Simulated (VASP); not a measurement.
# AgBr (Fm-3m) in VASP: a series of runs

One crystal, AgBr, is run at these levels: LDA, vdW-DF2, PBE+D4, PBEsol; tasks: band structure, elastic constants, equation of state.

Program: VASP 6.6.1. These are calculated values, not measurements. Logs are shortened: lines on timing, memory, paths and dates and some standing lists are left out, and cuts for length are marked.

## (1) The structure

Symmetry: Fm-3m, No. 225, cubic system. Conventional cell: a = 5.740 Å, b = 5.740 Å, c = 5.740 Å, α = 90.00°, β = 90.00°, γ = 90.00°. Around Ag (site symmetry m-3m) lie 6 Br at 2.87 Å. Br (site symmetry m-3m) is surrounded by 6 Ag at 2.87 Å.

## (2) Band structure, LDA, spin-orbit coupling, no magnetisation

File INCAR:

```
PREC = Accurate
ENCUT = 520
EDIFF = 1E-6
ISMEAR = 0
SIGMA = 0.02
LREAL = F
LASPH = T
NELM = 80
ALGO = Fast
ISIF = 2
LWAVE = F
LCHARG = F
MAGMOM = 0 0 0 0 0 0
LORBIT = 11
LSORBIT = T
GGA_COMPAT = F
LMAXMIX = 4
NBANDS = 30
KPAR = 2
```

File KPOINTS:

```
Automatic mesh
0
Gamma
  6 6 6
```

File POSCAR:

```
AgBr
1.0
    0.0000000000      2.8701500000      2.8701500000
    2.8701500000      0.0000000000      2.8701500000
    2.8701500000      2.8701500000      0.0000000000
Ag Br
1 1
Direct
    0.0000000000      0.0000000000      0.0000000000
    0.5000000000      0.5000000000      0.5000000000
```

File KPOINTS_OPT:

```
path GXWKGLUWLK,UX
20
line-mode
reciprocal
 0.0000000000  0.0000000000  0.0000000000  G
 0.5000000000  0.0000000000  0.5000000000  X

 0.5000000000  0.0000000000  0.5000000000  X
 0.5000000000  0.2500000000  0.7500000000  W

 0.5000000000  0.2500000000  0.7500000000  W
 0.3750000000  0.3750000000  0.7500000000  K

 0.3750000000  0.3750000000  0.7500000000  K
 0.0000000000  0.0000000000  0.0000000000  G

 0.0000000000  0.0000000000  0.0000000000  G
 0.5000000000  0.5000000000  0.5000000000  L

 0.5000000000  0.5000000000  0.5000000000  L
 0.6250000000  0.2500000000  0.6250000000  U

 0.6250000000  0.2500000000  0.6250000000  U
 0.5000000000  0.2500000000  0.7500000000  W

 0.5000000000  0.2500000000  0.7500000000  W
 0.5000000000  0.5000000000  0.5000000000  L

 0.5000000000  0.5000000000  0.5000000000  L
 0.3750000000  0.3750000000  0.7500000000  K

 0.6250000000  0.2500000000  0.6250000000  U
 0.5000000000  0.0000000000  0.5000000000  X
```

Potentials or basis: VASP PAW LDA potentials, release 64 (Ag, Br).

The run is started by

```
cat potpaw_LDA.64/Ag/POTCAR potpaw_LDA.64/Br/POTCAR > POTCAR
mpirun -np 2 vasp_ncl > vasp.out
```

OUTCAR:

```text
PREC = Accurate
   ENCUT = 520
   EDIFF = 1E-6
   ISMEAR = 0
   LREAL = F
   LASPH = T
   NELM = 80
   ISIF = 2
   LORBIT = 11
   LSORBIT = T

 ion  position               nearest neighbor table
   1  0.000  0.000  0.000-   2 2.87   2 2.87   2 2.87   2 2.87   2 2.87   2 2.87
   2  0.500  0.500  0.500-   1 2.87   1 2.87   1 2.87   1 2.87   1 2.87   1 2.87

  LATTYP: Found a face centered cubic cell.
 ALAT       =     5.7403000000

  Lattice vectors:

 A1 = (   0.0000000000,   2.8701500000,   2.8701500000)
 A2 = (   2.8701500000,   0.0000000000,   2.8701500000)
 A3 = (   2.8701500000,   2.8701500000,   0.0000000000)

Analysis of symmetry for initial positions (statically):
=====================================================================
 Subroutine PRICEL returns:
 Original cell was already a primitive cell.

 Routine SETGRP: Setting up the symmetry group for a
 face centered cubic supercell.

 Subroutine GETGRP returns: Found 48 space group operations
 (whereof 48 operations were pure point group operations)
 out of a pool of 48 trial point group operations.

The static configuration has the point symmetry O_h .

Analysis of symmetry for dynamics (positions and initial velocities):
=====================================================================
 Subroutine PRICEL returns:
 Original cell was already a primitive cell.

 Routine SETGRP: Setting up the symmetry group for a
 face centered cubic supercell.

 Subroutine GETGRP returns: Found 48 space group operations
 (whereof 48 operations were pure point group operations)
 out of a pool of 48 trial point group operations.

The dynamic configuration has the point symmetry O_h .

Analysis of structural, dynamic, and magnetic symmetry:
=====================================================================
 Subroutine PRICEL returns:
 Original cell was already a primitive cell.

 Routine SETGRP: Setting up the symmetry group for a
 face centered cubic supercell.

 Subroutine GETGRP returns: Found 48 space group operations
 (whereof 48 operations were pure point group operations)
 out of a pool of 48 trial point group operations.

The overall configuration has the point symmetry O_h .

 Subroutine INISYM returns: Found 48 space group operations
 (whereof 48 operations are pure point group operations),
 and found     1 'primitive' translations

----------------------------------------------------------------------------------------

                                     Primitive cell

  volume of cell :      47.2872

  direct lattice vectors                    reciprocal lattice vectors
     0.000000000  2.870150000  2.870150000    -0.174206923  0.174206923  0.174206923
     2.870150000  0.000000000  2.870150000     0.174206923 -0.174206923  0.174206923
     2.870150000  2.870150000  0.000000000     0.174206923  0.174206923 -0.174206923

  length of vectors
     4.059005056  4.059005056  4.059005056     0.301735242  0.301735242  0.301735242

  position of ions in fractional coordinates (direct lattice)
     0.000000000  0.000000000  0.000000000
     0.500000000  0.500000000  0.500000000

  ion indices of the primitive-cell ions
   primitive index   ion index
                 1           1
                 2           2

----------------------------------------------------------------------------------------

 KPOINTS: Automatic mesh

Automatic generation of k-mesh.
 Grid dimensions read from file:
 generate k-points for:    6    6    6

 Generating k-lattice:

  Cartesian coordinates                     Fractional coordinates (reciprocal lattice)
    -0.029034487  0.029034487  0.029034487     0.166666667  0.000000000  0.000000000
     0.029034487 -0.029034487  0.029034487     0.000000000  0.166666667  0.000000000
     0.029034487  0.029034487 -0.029034487     0.000000000  0.000000000  0.166666667

  Length of vectors
     0.050289207  0.050289207  0.050289207

  Shift w.r.t. Gamma in fractional coordinates (k-lattice)
     0.000000000  0.000000000  0.000000000

 Subroutine IBZKPT returns following result:
 ===========================================

 Found     16 irreducible k-points:

 Following reciprocal coordinates:
            Coordinates               Weight
[... 33 lines left out ...]
   NELM   =     80;   NELMIN=  2; NELMDL= -5     # of ELM steps
   EDIFF  = 0.1E-05   stopping-criterion for ELM
   LREAL  =      F    real-space projection
   EDIFFG = 0.1E-04   stopping-criterion for IOM
   NSW    =      0    number of steps for IOM
   IBRION =     -1    ionic relax: 0-MD 1-quasi-New 2-CG
   NFREE  =      0    steps in history (QN), initial steepest desc. (CG)
   ISIF   =      2    stress and relaxation
   ISYM   =      2    0-nonsym 1-usesym 2-fastsym
   POTIM  = 0.5000    time-step for ionic-motion
   TEBEG  =    0.0;   TEEND  =   0.0 temperature during run
   PSTRESS=    0.0 pullay stress
   NELECT =      18.0000    total number of electrons
   NUPDOWN=      -1.0000    fix difference up-down
   EMIN   =  10.00;   EMAX   =-10.00  energy-range for DOS
   EFERMI =   0.00;   METHOD = LEGACY
   ISMEAR =     0;   SIGMA  =   0.02  broadening in eV -4-tet -1-fermi 0-gaus
   EFERMI_NEDOS =   21; number of points for ismear=-14 and -15
   IALGO  =     68    algorithm
   IMIX   =      4    mixing-type and parameters
     AMIX     =   0.40;   BMIX     =  1.00
     AMIX_MAG =   1.60;   BMIX_MAG =  1.00
  volume/ion in A,a.u.               =      23.64       159.55
  Fermi-wavevector in a.u.,A,eV,Ry     =   1.186454  2.242074 19.152570  1.407674
  Thomas-Fermi vector in A             =   2.322627
   LORBIT       =     11    0 simple, 1 ext, 2 COOP (PROOUT), +10 PAW based schemes
   GGA     = CA    functional components
   LHFCALC =     F    Hartree Fock is set to
   AEXX    =    0.0000 exact exchange contribution
   IVDW    =     0    specifies the selected vdW correction
   LEPSILON=     F    determine dielectric tensor
   LRPA    =     F    only Hartree local field effects (RPA)
 RMM-DIIS sequential band-by-band and
 Gauss-broadening in eV      SIGMA  =   0.02
  energy-cutoff  :      520.00
  volume of cell :       47.29
 maximum number of plane-waves:      2606
   NGX = 15   NGY = 15   NGZ = 15

 number of electron      18.0000000 magnetization       0.0000000      0.0000000      0.0000000

 number of electron      18.0000002 magnetization      -0.0000000     -0.0000000     -0.0000000

 number of electron      18.0000002 magnetization      -0.0000000     -0.0000000      0.0000000

 number of electron      18.0000002 magnetization       0.0000000      0.0000000     -0.0000000

 Free energy of the ion-electron system (eV)
  ---------------------------------------------------
  ext. energy  EPLUGINS =         0.00000000
  ---------------------------------------------------
  free energy    TOTEN  =        -6.41024494 eV

  energy without entropy =       -6.41024494  energy(sigma->0) =       -6.41024494

 E-fermi :   3.7349     XC(G=0): -10.2741

 val. band max:        3.5809184130   @ k =   0.5000   0.0000   0.0000
 cond. band min:       3.9029015292   @ k =   0.0000   0.0000   0.0000
 fundamental gap:      0.3219831163
 Fermi energy:         3.7349274465

 k-point     1 :       0.0000    0.0000    0.0000
  band No.  band energies     occupation
      1     -11.6012      1.00000
      2     -11.6012      1.00000
      3       0.3037      1.00000
      4       0.3037      1.00000
      5       0.3037      1.00000
      6       0.3037      1.00000
[... 517 lines left out ...]
     29      17.0235      0.00000
     30      17.0236      0.00000

------------------------ aborting loop because EDIFF is reached ----------------------------------------

  FORCE on cell =-STRESS in cart. coord.  units (eV):
  Direction    XX          YY          ZZ          XY          YZ          ZX
  --------------------------------------------------------------------------------------
  -------------------------------------------------------------------------------------
  Total       -1.2199706     -1.2199706     -1.2199706     -0.0000000     -0.0000000     -0.0000000
  in kB      -41.3348305    -41.3348305    -41.3348305     -0.0000000     -0.0000000     -0.0000000
  external PRESSURE =     -41.3348305 kB  Pullay stress =       0.0000000 kB

 VOLUME and BASIS-vectors are now :
 -----------------------------------------------------------------------------
  energy-cutoff  :      520.00
  volume of cell :       47.29
      direct lattice vectors                 reciprocal lattice vectors
     0.000000000  2.870150000  2.870150000    -0.174206923  0.174206923  0.174206923
     2.870150000  0.000000000  2.870150000     0.174206923 -0.174206923  0.174206923
     2.870150000  2.870150000  0.000000000     0.174206923  0.174206923 -0.174206923

 POSITION                                       TOTAL-FORCE (eV/Angst)
 -----------------------------------------------------------------------------------
      0.00000      0.00000      0.00000        -0.000000     -0.000000     -0.000000
      2.87015      2.87015      2.87015         0.000000      0.000000      0.000000
 -----------------------------------------------------------------------------------
    total drift:                                0.000000      0.000000      0.000000

  FREE ENERGIE OF THE ION-ELECTRON SYSTEM (eV)
  ---------------------------------------------------
  free  energy   TOTEN  =        -6.4102449425 eV

  energy  without entropy=       -6.4102449425  energy(sigma->0) =       -6.41024494

 Spin-Orbit-Coupling matrix elements

 Ion:    1  E_soc:     -0.0414766
 l=   1
     0.0000000    -0.0011796    -0.0011796
    -0.0011796     0.0000000    -0.0011796
    -0.0011796    -0.0011796     0.0000000
 l=   2
     0.0000000    -0.0011563     0.0000000    -0.0011563    -0.0045768
    -0.0011563     0.0000000    -0.0034326    -0.0011563    -0.0011442
     0.0000000    -0.0034326     0.0000000    -0.0034326     0.0000000
    -0.0011563    -0.0011563    -0.0034326     0.0000000    -0.0011442
    -0.0045768    -0.0011442     0.0000000    -0.0011442     0.0000000
 l=   3
     0.0000000     0.0000000     0.0000000     0.0000000     0.0000000     0.0000000     0.0000000
     0.0000000     0.0000000     0.0000000     0.0000000     0.0000000     0.0000000     0.0000000
     0.0000000     0.0000000     0.0000000     0.0000000     0.0000000     0.0000000     0.0000000
     0.0000000     0.0000000     0.0000000     0.0000000     0.0000000     0.0000000     0.0000000
     0.0000000     0.0000000     0.0000000     0.0000000     0.0000000     0.0000000     0.0000000
     0.0000000     0.0000000     0.0000000     0.0000000     0.0000000     0.0000000     0.0000000
     0.0000000     0.0000000     0.0000000     0.0000000     0.0000000     0.0000000     0.0000000

 Ion:    2  E_soc:     -0.0612440
 l=   1
     0.0000000    -0.0101937    -0.0101937
    -0.0101937     0.0000000    -0.0101937
    -0.0101937    -0.0101937     0.0000000
 l=   2
     0.0000000     0.0000003     0.0000000     0.0000003    -0.0000140
     0.0000003     0.0000000    -0.0000105     0.0000003    -0.0000035
     0.0000000    -0.0000105     0.0000000    -0.0000105     0.0000000
     0.0000003     0.0000003    -0.0000105     0.0000000    -0.0000035
    -0.0000140    -0.0000035     0.0000000    -0.0000035     0.0000000
 l=   3
     0.0000000     0.0000000     0.0000000     0.0000000     0.0000000     0.0000000     0.0000000
     0.0000000     0.0000000     0.0000000     0.0000000     0.0000000     0.0000000     0.0000000
     0.0000000     0.0000000     0.0000000     0.0000000     0.0000000     0.0000000     0.0000000
     0.0000000     0.0000000     0.0000000     0.0000000     0.0000000     0.0000000     0.0000000
     0.0000000     0.0000000     0.0000000     0.0000000     0.0000000     0.0000000     0.0000000
     0.0000000     0.0000000     0.0000000     0.0000000     0.0000000     0.0000000     0.0000000
     0.0000000     0.0000000     0.0000000     0.0000000     0.0000000     0.0000000     0.0000000

 total charge

# of ion       s       p       d       tot
------------------------------------------
    1        0.240   0.159   9.330   9.728
    2        1.618   3.165   0.028   4.811
--------------------------------------------------
tot          1.858   3.324   9.357  14.539

 magnetization (x)

# of ion       s       p       d       tot
------------------------------------------
    1        0.000   0.000   0.000   0.000
    2       -0.000  -0.000   0.000  -0.000
--------------------------------------------------
tot          0.000  -0.000   0.000   0.000

 magnetization (y)

# of ion       s       p       d       tot
------------------------------------------
    1        0.000   0.000   0.000   0.000
    2        0.000  -0.000   0.000   0.000
--------------------------------------------------
tot          0.000   0.000   0.000   0.000

 magnetization (z)

# of ion       s       p       d       tot
------------------------------------------
    1        0.000  -0.000   0.000   0.000
    2        0.000   0.000   0.000   0.000
--------------------------------------------------
tot          0.000  -0.000   0.000   0.000
```

Run time: 2.1 min. Hardware: 2 MPI ranks of AMD EPYC 7R13 (Zen 3), shared host; peak memory 0.23 GiB.

Results:

| Quantity | Value |
| --- | --- |
| Free energy | -6.4102 eV |
| Pressure | -4.1 GPa |
| Valence electrons inside the program's atomic spheres | Ag 9.73; Br 4.81 |

(Part 1 of 2 ends here.)
